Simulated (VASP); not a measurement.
**CaF3: equation of state with PBE**

Crystal: CaF3.

```
Ca F
1.0
    -1.89941    1.89941    3.22268
     1.89941   -1.89941    3.22268
     1.89941    1.89941   -3.22268
Ca F
1 3
Direct
  0.00000 0.00000 0.00000
  0.50000 0.50000 0.00000
  0.25000 0.75000 0.50000
  0.75000 0.25000 0.50000
```

The cell comes from a database or a generator and needn't be the stable form of this composition.

| Quantity | Value |
| --- | --- |
| Program | VASP 6.6.1 |
| Task | equation of state |
| Functional | PBE |
| Potentials or basis | VASP PAW PBE potentials, release 64 (Ca_sv, F) |
| Cutoff | 520 eV |
| k mesh | 10 × 10 × 10 |
| Occupations | fermi-dirac, width 0.05 eV |
| Spin | no spin polarisation |

```json
{
  "Equilibrium volume": "11.89 Å³/atom",
  "Bulk modulus at fixed shape and positions": "73 GPa",
  "Pressure derivative of the bulk modulus": "4.6"
}
```

Energy against volume, from the lowest point:
```csv
volume (Å³/atom),energy (meV/atom)
10.929,20.65
11.162,11.38
11.394,5.05
11.627,1.35
11.859,0.00
12.092,0.77
12.324,3.41
```

All runs of the series together: 15 min on 1 thread of AMD EPYC 7R13 Processor (Zen 3), with other jobs on the host.

Caveat: the cell was scaled at fixed shape and fractional positions, which overstates the stiffness of a crystal with free parameters, most of all of layers and chains.
